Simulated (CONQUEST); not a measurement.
Crystal: ScF3.

```
CELL_PARAMETERS angstrom
4.01245 0.00000 0.00000
0.00000 4.01245 0.00000
0.00000 0.00000 4.01245
ATOMIC_POSITIONS crystal
Sc 0.00862 0.99597 0.00263
F 0.51843 0.00148 0.99940
F 0.00044 0.51267 0.98733
F 0.99442 0.00562 0.50206
```

The cell isn't the ideal one: atoms moved at random, drawn with an rms of 0.05 Å.

Base run:

```yaml
Program: CONQUEST 1.3
Functional: PBE
Potentials_or_basis: PseudoDojo NC PBE, DZ, grid cutoff 150 Ha
k_mesh: 7 × 7 × 7
Occupations: fermi-dirac, width 0.05 eV
Spin: no spin polarisation
```

Its results: band gap on the k mesh 5.95 eV, indirect (least direct gap 6.47 eV); pressure 2.9 GPa; largest force 0.922 eV/Å.

Task: After a change of settings the same cell gave: band gap on the k mesh 5.30 eV, indirect (least direct gap 5.76 eV); pressure 0.7 GPa; largest force 0.831 eV/Å. Which change was it?
A. potentials or basis from PseudoDojo NC PBE, DZ, grid cutoff 150 Ha to PseudoDojo NC PBE, DZP, grid cutoff 200 Ha
B. potentials or basis from PseudoDojo NC PBE, DZ, grid cutoff 150 Ha to PseudoDojo NC PBE, SZ, grid cutoff 150 Ha
C. potentials or basis from PseudoDojo NC PBE, DZ, grid cutoff 150 Ha to PseudoDojo NC PBE, SZP, grid cutoff 150 Ha
D. potentials or basis from PseudoDojo NC PBE, DZ, grid cutoff 150 Ha to PseudoDojo NC PBE, DZP, grid cutoff 300 Ha

Result: B.

Caveats: the atomic basis is small; an odd mesh through Γ misses points on the zone boundary, where band edges often lie; the basis of atomic orbitals isn't converged, which shifts pressures, moduli and gaps.

Run times: 5 timed runs behind this (PBE single point) needed 15 s to 3.5 min of wall time each (median 37 s), on one thread of Intel Xeon Platinum 8175M (Skylake/Cascade Lake) or Intel Xeon Platinum 8488C (Sapphire Rapids). Launch command: `Conquest`. The hosts were shared, so the times are rough.
